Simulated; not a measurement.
A plane-wave DFT run (scalar-relativistic PAW potentials unless the input names others): input and command.

```yaml
crystal:
  lattice:
    - [3.6513143055, 0.0, 0.0]
    - [0.0, 6.0589189126, 0.0]
    - [0.0, 0.0, 27.4323491888]
  atoms:
    - { symbol: S, position: [0.0, 0.7567569615, 0.309853157] }
    - { symbol: Sn, position: [0.5, 0.0, 0.3482765396] }
    - { symbol: S, position: [0.0, 0.2432430385, 0.3866999222] }
    - { symbol: S, position: [0.5, 0.7567569615, 0.4251233048] }
    - { symbol: Sn, position: [0.0, -0.011211027, 0.4644777839] }
    - { symbol: S, position: [0.5, 0.2519087247, 0.4988949594] }
    - { symbol: S, position: [0.0, 0.7669942524, 0.5434215133] }
    - { symbol: Sn, position: [0.5, 0.038695317, 0.5773195368] }
    - { symbol: S, position: [0.0, 0.1866059177, 0.6273778241] }
    - { symbol: Cu, position: [0.5, 0.4366059177, 0.6210098415], spin: 1.0 }
basis:
  ecutwfc: 420
kpoints:
  mp_grid: { grid: [7, 5, 1] }
hamiltonian:
  xc: pbesol
scf:
  occupations: { method: gaussian, width: 1.0 }
  max_iter: 50
output:
  forces: true
  eigenvalues: true
magnetization:
  spin_polarized: true
efield:
  axis: 3
  dipole_correction: true
  ramp_width: 0.04
```

```bash
dft run input.yaml --threads 4 --pin off --max-ram 10240MiB --backend cpu --events-out ev --progress --plain --runs-dir out
```

Abridged log:
```
band count auto-derived: 74 (N_el = 97.0; filled up to band 49; 59 by the electrons, moments and atoms)
Pseudopotentials: kind: paw
Pseudopotential: S, paw, valence charge 6, recommended cutoff 420 eV (normal)
Pseudopotential: Sn, paw, valence charge 14, recommended cutoff 420 eV (normal)
Pseudopotential: Cu, paw, valence charge 19, recommended cutoff 420 eV (normal)
Functional definition: PBEsol
Crystal: 10 atoms, lattice volume = 606.886 Å³
Basis set: ecut = 420 eV, 11775 PW (Γ), exchange–correlation on 50×90×384 points (8 copies of the dense FFT grid, shifted against one another)
Bands: 74, of which v1, the nominal top of the filled ones, is band 49 counted from 1 (48 counted from 0)
Symmetry: 2 space group operations
k-points: 12 of 35 (time reversal used)
Initial density: superposition of atomic densities (neutral atoms: chi_scale 0, normalization atom)
Starting moments: Σ|m| = 1 μB on 1 of 10 sites
Initial wavefunctions: pseudopotential atomic-orbital guess
Functional: x = pbesol(κ = 0.804, μ = 0.12345679), c = pbesol(β = 0.046)
SCF iter   1: F=—  HF=-29753.204960 eV  |F-HF|=—  |Δ(HF+E_count)|=         —  Δρ=6.93e-2 (↑4.91e-2 ↓6.93e-2) dr2=1.49e2  dr2_m=6.03e-1  M=1.516 μB ∫|m|=1.556 μB  β_m=1.00  ethr=3.10e-3  p= 0.000 e·Å  D=-2.35e-7 V/Å  ΔV_dip=0.00 eV  dr2_dipole=2.94e1  V_vac-E_F(+/−)=4.91/4.91 eV  ⟨swp⟩=10.1  Hψ=9663  notcnv=0
efield: sawtooth ramp at fractional position 0.9486 (placed from the atoms, in the widest stretch of the axis that holds none; the zero of the levels goes with the place), width 0.0400; the density the first Hamiltonian is built on has a dipole p =  0.000 e·Å; the dipole correction subtracts the counter field D = -2.35e-7 V/Å, which shifts the + side's vacuum level by +0.00 eV against the − side's; the planar-averaged density in the ramp window peaks in size at 2.1e-6 e/Å³
spin=Collinear: LDOS preconditioning applied to the charge; magnetization (m = ρ↑ − ρ↓) channel mixes plain (no charge-response kernel on spin).
SCF iter   2: F=—  HF=-29750.543120 eV  |F-HF|=—  |Δ(HF+E_count)|=    2.66e0  Δρ=4.25e-2 (↑4.25e-2 ↓3.87e-2) dr2=7.54e1  dr2_m=2.16e-2  M=1.400 μB ∫|m|=1.459 μB  β_m=0.30  ethr=3.10e-3  p=0.042 e·Å  D=1.26e-2 V/Å  ΔV_dip=-0.35 eV  dr2_dipole=1.51e1  V_vac-E_F(+/−)=4.78/5.13 eV  ⟨swp⟩=1.3  Hψ=2090  notcnv=0  κ⁻¹=1.0e0(r=1)
SCF iter   3: F=—  HF=-29747.929458 eV  |F-HF|=—  |Δ(HF+E_count)|=    2.61e0  Δρ=2.90e-2 (↑2.90e-2 ↓1.26e-2) dr2=4.41e0  dr2_m=2.18e0  M=0.444 μB ∫|m|=0.518 μB  β_m=0.30  ethr=3.10e-3  p=0.154 e·Å  D=4.58e-2 V/Å  ΔV_dip=-1.26 eV  dr2_dipole=3.48e-1  V_vac-E_F(+/−)=4.27/5.52 eV  ⟨swp⟩=2.0  Hψ=2528  notcnv=0  defer=22  κ⁻¹=2.9e-3(r=2)
SCF iter   4: F=—  HF=-29748.060937 eV  |F-HF|=—  |Δ(HF+E_count)|=   1.31e-1  Δρ=2.39e-2 (↑2.39e-2 ↓1.13e-2) dr2=2.79e0  dr2_m=1.52e0  M=0.316 μB ∫|m|=0.384 μB  β_m=0.30  ethr=3.10e-3  p=0.158 e·Å  D=4.71e-2 V/Å  ΔV_dip=-1.29 eV  dr2_dipole=8.94e-2  V_vac-E_F(+/−)=4.25/5.55 eV  ⟨swp⟩=1.0  Hψ=2048  notcnv=0  defer=37  κ⁻¹=2.2e-4(r=3)
SCF iter   5: F=—  HF=-29748.353409 eV  |F-HF|=—  |Δ(HF+E_count)|=   2.92e-1  Δρ=2.01e-2 (↑2.01e-2 ↓6.07e-3) dr2=3.00e0  dr2_m=8.66e-1  M=0.275 μB ∫|m|=0.336 μB  β_m=0.30  ethr=2.88e-3  p=0.126 e·Å  D=3.74e-2 V/Å  ΔV_dip=-1.03 eV  dr2_dipole=3.87e-1  V_vac-E_F(+/−)=4.45/5.48 eV  ⟨swp⟩=1.0  Hψ=1624  notcnv=0  defer=37  κ⁻¹=9.2e-5(r=4)
SCF iter   6: F=—  HF=-29748.545778 eV  |F-HF|=—  |Δ(HF+E_count)|=   1.92e-1  Δρ=1.66e-2 (↑1.66e-2 ↓5.54e-3) dr2=1.29e0  dr2_m=6.67e-1  M=0.170 μB ∫|m|=0.228 μB  β_m=0.30  ethr=2.88e-3  p=0.122 e·Å  D=3.63e-2 V/Å  ΔV_dip=-0.99 eV  dr2_dipole=1.43e-1  V_vac-E_F(+/−)=4.46/5.46 eV  ⟨swp⟩=1.0  Hψ=1892  notcnv=0  defer=18  κ⁻¹=7.1e-5(r=5)
SCF iter   7: F=—  HF=-29748.571603 eV  |F-HF|=—  |Δ(HF+E_count)|=   2.58e-2  Δρ=1.26e-2 (↑1.26e-2 ↓5.90e-3) dr2=5.35e-1  dr2_m=4.68e-1  M=0.103 μB ∫|m|=0.154 μB  β_m=0.30  ethr=1.33e-3  p=0.126 e·Å  D=3.75e-2 V/Å  ΔV_dip=-1.03 eV  dr2_dipole=4.63e-2  V_vac-E_F(+/−)=4.45/5.48 eV  ⟨swp⟩=1.0  Hψ=1793  notcnv=0  κ⁻¹=3.2e-5(r=6)
SCF iter   8: F=—  HF=-29748.570220 eV  |F-HF|=—  |Δ(HF+E_count)|=   1.38e-3  Δρ=9.25e-3 (↑9.25e-3 ↓5.58e-3) dr2=2.13e-1  dr2_m=3.02e-1  M=0.063 μB ∫|m|=0.107 μB  β_m=0.35  ethr=5.51e-4  p=0.125 e·Å  D=3.74e-2 V/Å  ΔV_dip=-1.03 eV  dr2_dipole=4.34e-2  V_vac-E_F(+/−)=4.49/5.52 eV  ⟨swp⟩=1.0  Hψ=1673  notcnv=0  defer=1
Mixer restart at iter 8: flushing history
spin-set hold released at iteration 8 (site moments contracting): the magnetisation degrees of freedom join the quasi-Newton model from the next iteration; the mixer history was flushed
   ...
SCF iter  12: F=—  HF=-29748.605542 eV  |F-HF|=—  |Δ(HF+E_count)|=   1.51e-3  Δρ=1.52e-4 (↑1.52e-4 ↓1.04e-4) dr2=2.95e-4  dr2_m=6.55e-6  M=-0.001 μB ∫|m|=0.005 μB  β_m=0.62  ethr=5.60e-7  p=0.140 e·Å  D=4.17e-2 V/Å  ΔV_dip=-1.14 eV  dr2_dipole=5.72e-6  V_vac-E_F(+/−)=4.48/5.63 eV  ⟨swp⟩=2.0  Hψ=2866  notcnv=0  defer=1
SCF iter  13: F=—  HF=-29748.605614 eV  |F-HF|=—  |Δ(HF+E_count)|=   7.16e-5  Δρ=3.87e-5 (↑2.47e-5 ↓3.87e-5) dr2=1.95e-5  dr2_m=4.30e-6  M= 0.000 μB ∫|m|=0.002 μB  β_m=0.58  ethr=3.04e-7  p=0.140 e·Å  D=4.17e-2 V/Å  ΔV_dip=-1.15 eV  dr2_dipole=3.63e-6  V_vac-E_F(+/−)=4.48/5.63 eV  ⟨swp⟩=2.0  Hψ=2739  notcnv=0  defer=1
SCF iter  14: F=—  HF=-29748.605561 eV  |F-HF|=—  |Δ(HF+E_count)|=   5.26e-5  Δρ=3.54e-5 (↑1.21e-5 ↓3.54e-5) dr2=1.35e-5  dr2_m=1.14e-6  M= 0.000 μB ∫|m|=0.001 μB  β_m=0.70  ethr=2.01e-8  p=0.140 e·Å  D=4.17e-2 V/Å  ΔV_dip=-1.14 eV  dr2_dipole=2.30e-6  V_vac-E_F(+/−)=4.48/5.63 eV  ⟨swp⟩=2.0  Hψ=2877  notcnv=0  defer=1
SCF iter  15: F=—  HF=-29748.605567 eV  |F-HF|=—  |Δ(HF+E_count)|=   5.62e-6  Δρ=9.86e-6 (↑5.09e-6 ↓9.86e-6) dr2=1.97e-6  dr2_m=1.30e-7  M= 0.000 μB ∫|m|=0.000 μB  β_m=0.60  ethr=1.39e-8  p=0.140 e·Å  D=4.16e-2 V/Å  ΔV_dip=-1.14 eV  dr2_dipole=2.21e-7  V_vac-E_F(+/−)=4.49/5.63 eV  ⟨swp⟩=1.8  Hψ=1778  notcnv=0  defer=1
SCF iter  16: F=—  HF=-29748.605566 eV  |F-HF|=—  |Δ(HF+E_count)|=   6.46e-7  Δρ=2.03e-6 (↑2.03e-6 ↓1.25e-6) dr2=3.86e-8  dr2_m=1.13e-8  M= 0.000 μB ∫|m|=0.000 μB  β_m=0.64  ethr=1.03e-10  p=0.140 e·Å  D=4.16e-2 V/Å  ΔV_dip=-1.14 eV  dr2_dipole=8.54e-9  V_vac-E_F(+/−)=4.49/5.63 eV  ⟨swp⟩=18.9  Hψ=11330  notcnv=0
SCF iter  17: F=—  HF=-29748.605566 eV  |F-HF|=—  |Δ(HF+E_count)|=   4.00e-7  Δρ=6.54e-7 (↑6.54e-7 ↓5.44e-7) dr2=7.13e-9  dr2_m=5.32e-10  M= 0.000 μB ∫|m|=0.000 μB  β_m=0.63  ethr=3.98e-11  p=0.140 e·Å  D=4.16e-2 V/Å  ΔV_dip=-1.14 eV  dr2_dipole=5.92e-10  V_vac-E_F(+/−)=4.49/5.63 eV  ⟨swp⟩=8.6  Hψ=6169  notcnv=0
SCF iter  18: F=—  HF=-29748.605566 eV  |F-HF|=—  |Δ(HF+E_count)|=   9.24e-8  Δρ=5.84e-7 (↑5.84e-7 ↓3.80e-7) dr2=3.69e-9  dr2_m=2.36e-10  M= 0.000 μB ∫|m|=0.000 μB  β_m=0.67  ethr=7.35e-12  p=0.140 e·Å  D=4.16e-2 V/Å  ΔV_dip=-1.14 eV  dr2_dipole=2.58e-10  V_vac-E_F(+/−)=4.49/5.63 eV  ⟨swp⟩=7.0  Hψ=5414  notcnv=0
SCF iter  19: F=-29748.605567 eV  HF=-29748.605567 eV  |F-HF|=1.16e-10  |Δ(HF+E_count)|=   4.33e-8  Δρ=1.74e-7 (↑1.74e-7 ↓9.94e-8) dr2=2.75e-10  dr2_m=3.44e-11  M= 0.000 μB ∫|m|=0.000 μB  ethr=3.80e-12  p=0.140 e·Å  D=4.16e-2 V/Å  ΔV_dip=-1.14 eV  dr2_dipole=7.58e-12  V_vac-E_F(+/−)=4.49/5.63 eV  ⟨swp⟩=5.9  Hψ=4980  notcnv=0
SCF 1 converged in 19 iterations: F = -29748.605567 eV  dr2 = 2.75e-10
WARN: the starting moments were not kept: the SCF closed with an absolute magnetisation of 1.3e-5 μB, where they sum to 1 μB in size (1 site). That is at most 0.1 of that sum. Measured as dr2_m measures the in/out step, that magnetisation stands 1.8e-11 eV from none, at or under the dr2_threshold of 1.0e-7 eV: it is no larger than a step whose dr2_m would equal this threshold. The system may hold no moment; this SCF shows only that its start led to no more than that. To try another start: raise the starting moments (crystal.atoms[].spin, magnetization.per_species, magnetization.initial_magneti ...
SCF converged after 19 iterations
Magnetization:  0.0000 μB (48.5000 up, 48.5000 down)
Absolute magnetization: 0.0000 μB (∫|ρ↑−ρ↓|, with the PAW one-centre terms)
Spin contamination: 0.0000 ħ² per cell (⟨S²⟩ above its minimum at these occupations)
Per-site moments (μB) at R_I (Å): [(-8.46886188e-8, 1.06102253), (-1.39507135e-9, 1.06102253), (9.71266510e-8, 1.06102253), (-1.79505791e-7, 1.04964681), (-1.16364660e-7, 1.04964681), (4.58550494e-8, 1.03514097), (2.87748100e-7, 1.05133059), (-1.95166978e-7, 1.01225541), (8.79897750e-7, 0.98119056), (-3.46936157e-7, 0.98119056)]
Free energy (F): -29748.605567 eV
Harris-Foulkes:  -29748.605567 eV  (|F-HF|=1.16e-10)
Internal energy: -29747.087500 eV  (E = F + TS)
E sigma→0 (E₀):  -29747.846533 eV
Entropy (-TS):   -1.518067 eV (-151.807 meV/atom)
Fermi energy:    -0.360226 eV
Dipole field:    D = 0.041633 V/Å  (p = 0.139632 e·Å, saw-weighted, corrected)
Work function:   Φ+ = 4.4856 eV   Φ− = 5.6277 eV
Levels:          The Fermi level and band energies are counted from a zero that moves with the ramp; work functions are not
--- Forces (eV/Å), atoms counted from 1 ---
  atom   1  S      0.00000000     0.91922275     0.21638348
  atom   2  Sn     0.00000000    -1.31636380    -0.19696836
  atom   3  S      0.00000000     0.36172745    -0.01539749
  atom   4  S      0.00000000    -0.15576354     0.00652921
  atom   5  Sn     0.00000000     0.11092805    -0.51794149
  atom   6  S      0.00000000     0.22882168     0.23931898
  atom   7  S      0.00000000    -0.51383758     0.30003362
  atom   8  Sn     0.00000000    -1.56240033    -1.54103038
  atom   9  S      0.00000000     2.19086784     1.57766677
  atom  10  Cu     0.00000000    -0.26320909    -0.06859876
```

Q: What should be changed?

A: The fault is a smearing of electronvolts (scf.occupations: {"method": "gaussian", "width": 0.05} → {"method": "gaussian", "width": 1.0}, the first being the value of the sound run). Setting it back cures it. The run converged all the same, with an energy at zero smearing 16.39 meV/atom above the reference's, largest force 2.700 eV/Å, no gap on the mesh, so convergence alone doesn't show that an input is right. A reference run on usual settings, whose relaxation ended at this geometry, converged, and the end of its own relaxation has largest force 2.717 eV/Å (on an atom or along a direction that it held fixed), no gap on the mesh.

Time: 53 s on 4 threads of Intel(R) Xeon(R) Platinum 8259CL CPU @ 2.50GHz (Skylake/Cascade Lake) (shared host), peak memory 1.8 GiB.